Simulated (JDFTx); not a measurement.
# Te2Pd (Merenskyite) (P-3m1) in JDFTx: reference runs

Reference runs on Te2Pd (Merenskyite): the cell as given.

Everything below comes from runs of JDFTx 1.7.0 (patched build). Logs are shortened: lines on timing, memory, paths and dates and some standing lists are left out, and cuts for length are marked. The log counts tension as positive stress, the text compression.

### Step 1. Starting point

Symmetry: P-3m1, No. 164, trigonal system. The conventional cell has a = 4.037 Å, b = 4.037 Å, c = 5.126 Å, α = 90.00°, β = 90.00°, γ = 120.00°. Te (site symmetry 3m) is surrounded by 3 Pd at 2.66 Å. Around Pd (site symmetry -3m) lie 6 Te at 2.66 Å.

### Step 2. Single point, PBEsol

The input, Te2Pd.in:

```
lattice \
    7.6278795021    -3.8139397510     0.0000000000 \
    0.0000000000     6.6059374258     0.0000000000 \
    0.0000000000     0.0000000000     9.6871140601
coords-type Lattice
ion Te     0.6666666667     0.3333333333     0.7500000000 1
ion Te     0.3333333333     0.6666666667     0.2500000000 1
ion Pd     0.0000000000     0.0000000000     0.0000000000 1

ion-species pseudo/Te.upf
ion-species pseudo/Pd.upf
elec-cutoff 41 328
elec-ex-corr gga-PBEsol
kpoint-folding 8 8 5
elec-smearing Fermi 0.0018374661
elec-n-bands 33
electronic-SCF nIterations 100 energyDiffThreshold 1e-09
electronic-minimize nIterations 30 energyDiffThreshold 1e-7
converge-empty-states yes
forces-output-coords Cartesian

dump-name run.$VAR
dump End Ecomponents EigStats BandEigs Kpoints Forces Stress ElecDensity Dtot KEdensity
```

Potentials or basis: PseudoDojo-SR-PBEsol-0.4.1-standard with smoothed tails.

Command:

```
jdftx -c 1 -i Te2Pd.in -o Te2Pd.out
```

What it wrote:

```text
*************** JDFTx 1.7.0 (patched build) ***************

Input parsed successfully to the following command list (including defaults):
[... the input with its defaults ...]

---------- Setting up symmetries ----------

Found 24 point-group symmetries of the bravais lattice
Found 12 space-group symmetries with basis
Applied RMS atom displacement 3.59582e-10 bohrs to make symmetries exact.

---------- Initializing the Grid ----------
R =
[      7.62788     -3.81394            0  ]
[            0      6.60594            0  ]
[            0            0      9.68711  ]
unit cell volume = 488.127
G =
[   0.823713   0.475571         -0  ]
[          0   0.951142          0  ]
[          0         -0   0.648613  ]
Minimum fftbox size, Smin = [  64  64  80  ]
Chosen fftbox size, S = [  64  64  80  ]

---------- Initializing tighter grid for wavefunction operations ----------
R =
[      7.62788     -3.81394            0  ]
[            0      6.60594            0  ]
[            0            0      9.68711  ]
unit cell volume = 488.127
G =
[   0.823713   0.475571         -0  ]
[          0   0.951142          0  ]
[          0         -0   0.648613  ]
Minimum fftbox size, Smin = [  44  44  56  ]
Chosen fftbox size, S = [  48  48  56  ]

---------- Exchange Correlation functional ----------
Initalized PBEsol GGA exchange.
Initalized PBEsol GGA correlation.

---------- Setting up pseudopotentials ----------
Width of ionic core gaussian charges (only for fluid interactions / plotting) set to 0

Reading pseudopotential file 'pseudo/Te.upf':
  'Te' pseudopotential, 'PBESOL' functional
  Generated using ONCVPSP code by D. R. Hamann
  16 valence electrons, 3 orbitals, 6 projectors, 1001 radial grid points, with lMax = 2
    4D    l: 2   occupation: 10.0   eigenvalue: -1.528329
    5S    l: 0   occupation:  2.0   eigenvalue: -0.556831
    5P    l: 1   occupation:  4.0   eigenvalue: -0.219319
  Core radius for overlap checks: 2.04 bohrs.

Reading pseudopotential file 'pseudo/Pd.upf':
  'Pd' pseudopotential, 'PBESOL' functional
  Generated using ONCVPSP code by D. R. Hamann
  18 valence electrons, 3 orbitals, 6 projectors, 1001 radial grid points, with lMax = 2
    4S    l: 0   occupation:  2.0   eigenvalue: -3.132811
    4P    l: 1   occupation:  6.0   eigenvalue: -1.879401
    4D    l: 2   occupation: 10.0   eigenvalue: -0.148856
  Core radius for overlap checks: 1.48 bohrs.

Initialized 2 species with 3 total atoms.

Folded 1 k-points by 8x8x5 to 320 k-points.

---------- Setting up k-points, bands, fillings ----------
Reduced to 40 k-points under symmetry.
Computing the number of bands and number of electrons
Calculating initial fillings.
nElectrons:  50.000000   nBands: 33   nStates: 40

----- Setting up reduced wavefunction bases (one per k-point) -----
average nbasis = 6120.078 , ideal nbasis = 6120.719

---------- Setting up ewald sum ----------
Optimum gaussian width for ewald sums = 2.615576 bohr.
Real space sum over 1089 unit cells with max indices [  5  5  4  ]
Reciprocal space sum over 2535 terms with max indices [  6  6  7  ]

---------- Allocating electronic variables ----------
Initializing wave functions:  linear combination of atomic orbitals
Note: number of bands (33) exceeds available atomic orbitals (27)
Te pseudo-atom occupations:   s ( 2 )  p ( 4 )  d ( 10 )
Pd pseudo-atom occupations:   s ( 2 )  p ( 6 )  d ( 10 )
	FillingsUpdate:  mu: +0.521803440  nElectrons: 50.000000
LCAOMinimize: Iter:   0  F: -314.4659131798672433  |grad|_K:  1.125e-02  alpha:  1.000e+00
	FillingsUpdate:  mu: +0.644751676  nElectrons: 50.000000
LCAOMinimize: Iter:   1  F: -314.7604742599353926  |grad|_K:  3.819e-03  alpha:  4.926e-01  linmin:  1.430e-01  cgtest: -2.251e+00
LCAOMinimize: 	Bad step direction: g.d > 0.
[... 19 lines of inner loops ...]
LCAOMinimize: Iter:   8  F: -314.9654084291140634  |grad|_K:  8.372e-07  alpha:  6.805e-01  linmin: -9.266e-04  cgtest:  3.939e-03
	FillingsUpdate:  mu: +0.502012792  nElectrons: 50.000000
LCAOMinimize: Iter:   9  F: -314.9654084416675914  |grad|_K:  1.836e-07  alpha:  8.219e-01  linmin: -1.936e-04  cgtest: -1.769e-03
LCAOMinimize: Converged (|Delta F|<1.000000e-06 for 2 iters).

-------- Electronic minimization -----------
Will mix electronic density at each iteration.
	FillingsUpdate:  mu: +0.502012792  nElectrons: 50.000000
	FillingsUpdate:  mu: +0.489978754  nElectrons: 50.000000
SCF: Cycle:  0   F: -315.068718380538030   dF: -1.033e-01   |Residual|: 9.067e-02   |deigs|: 1.153e-01
	FillingsUpdate:  mu: +0.492168676  nElectrons: 50.000000
SCF: Cycle:  1   F: -315.088751151360384   dF: -2.003e-02   |Residual|: 6.583e-02   |deigs|: 1.556e-02
	FillingsUpdate:  mu: +0.487804146  nElectrons: 50.000000
SCF: Cycle:  2   F: -315.091170243326872   dF: -2.419e-03   |Residual|: 2.942e-02   |deigs|: 7.412e-03
	FillingsUpdate:  mu: +0.487506409  nElectrons: 50.000000
SCF: Cycle:  3   F: -315.092695190630820   dF: -1.525e-03   |Residual|: 6.082e-03   |deigs|: 4.253e-03
	FillingsUpdate:  mu: +0.487578103  nElectrons: 50.000000
SCF: Cycle:  4   F: -315.092705497236636   dF: -1.031e-05   |Residual|: 1.525e-03   |deigs|: 3.379e-04
	FillingsUpdate:  mu: +0.487588311  nElectrons: 50.000000
SCF: Cycle:  5   F: -315.092706628009921   dF: -1.131e-06   |Residual|: 4.460e-04   |deigs|: 1.164e-04
	FillingsUpdate:  mu: +0.487615512  nElectrons: 50.000000
SCF: Cycle:  6   F: -315.092706871136272   dF: -2.431e-07   |Residual|: 2.144e-04   |deigs|: 4.372e-05
	FillingsUpdate:  mu: +0.487622840  nElectrons: 50.000000
SCF: Cycle:  7   F: -315.092706919091199   dF: -4.795e-08   |Residual|: 9.215e-05   |deigs|: 2.262e-05
	FillingsUpdate:  mu: +0.487622567  nElectrons: 50.000000
SCF: Cycle:  8   F: -315.092706937079356   dF: -1.799e-08   |Residual|: 1.807e-05   |deigs|: 2.844e-05
	FillingsUpdate:  mu: +0.487622290  nElectrons: 50.000000
SCF: Cycle:  9   F: -315.092706940830681   dF: -3.751e-09   |Residual|: 1.018e-05   |deigs|: 2.210e-05
	FillingsUpdate:  mu: +0.487622526  nElectrons: 50.000000
SCF: Cycle: 10   F: -315.092706942329244   dF: -1.499e-09   |Residual|: 2.929e-06   |deigs|: 3.089e-05
	FillingsUpdate:  mu: +0.487622646  nElectrons: 50.000000
SCF: Cycle: 11   F: -315.092706942726977   dF: -3.977e-10   |Residual|: 2.276e-06   |deigs|: 3.029e-05
	FillingsUpdate:  mu: +0.487622624  nElectrons: 50.000000
SCF: Cycle: 12   F: -315.092706942889492   dF: -1.625e-10   |Residual|: 1.545e-06   |deigs|: 3.292e-04
SCF: Converged (|Delta E|<1.000000e-09 for 2 iters).

Setting wave functions to eigenvectors of Hamiltonian
Converging empty states (this may take a while): |deigs|: 3.124e-04

# Stress tensor in Cartesian coordinates [Eh/a0^3]:
[ -0.000107522            0            0  ]
[            0 -0.000107522            0  ]
[            0            0 -7.57076e-05  ]

# Ionic positions in lattice coordinates:
ion Te   0.666666666666667   0.333333333333333   0.750000000000000 1
ion Te   0.333333333333333   0.666666666666667   0.250000000000000 1
ion Pd   0.000000000000000  -0.000000000000000   0.000000000000000 1

# Forces in Cartesian coordinates:
force Te   0.000000000000000  -0.000000000000000  -0.014993471404933 1
force Te  -0.000000000000000   0.000000000000000   0.014993471404930 1
force Pd   0.000000000000000   0.000000000000000  -0.000000000000000 1

# Energy components:
   Eewald =     -208.2577148789039825
       EH =       89.5064049687277787
     Eloc =     -257.4240778751399148
      Enl =      -58.1974731005591366
      Exc =      -69.3259901580286027
 Exc_core =       29.1644417794065660
       KE =      159.4422541821149366
-------------------------------------
     Etot =     -315.0921550823823623
       TS =        0.0005518605071398
-------------------------------------
        F =     -315.0927069428894924

IonicMinimize: Iter:   0  F: -315.092706942889492  |grad|_K:  7.068e-03
IonicMinimize: None of the convergence criteria satisfied after 0 iterations.

#--- Lowdin population analysis ---
# oxidation-state Te -0.244 -0.244
# oxidation-state Pd +0.795

Dumping 'run.eigStats' ...
	eMin: -2.647846 at state 0 ( [ +0.000000 +0.000000 +0.000000 ] spin 0 )
	HOMO: +0.487417 at state 34 ( [ +0.250000 +0.250000 +0.000000 ] spin 0 )
	mu  : +0.487622
	LUMO: +0.488177 at state 25 ( [ +0.125000 +0.250000 +0.200000 ] spin 0 )
	eMax: +0.911748 at state 20 ( [ +0.000000 +0.500000 +0.400000 ] spin 0 )
	HOMO-LUMO gap: +0.000760
	Optical gap  : +0.017636 at state 34 ( [ +0.250000 +0.250000 +0.000000 ] spin 0 )
Done!
[note: the Lowdin charges miss the electrons that lie outside the files' atomic orbitals]
```

It took 2.5 min on 1 thread of AMD EPYC 9R45 (Zen 5), shared host; peak memory 0.4 GiB.

What came out:

```
Free energy            : -8574.1094 eV
Pressure               : 2.9 GPa
Largest force          : 0.771 eV/Å
Band gap on the k mesh : none (metal or under the smearing width)
```

Forces in eV/Å, atoms in the order of the input:
```
Te   0.000  0.000 -0.771
Te   0.000  0.000  0.771
Pd   0.000  0.000  0.000
```

Caveat: this set's palladium file may shift the pressure by some GPa; the cell's inner coordinates are idealised or old, which leaves forces on the atoms. Spin-orbit coupling is left out, which matters for the levels of Te.
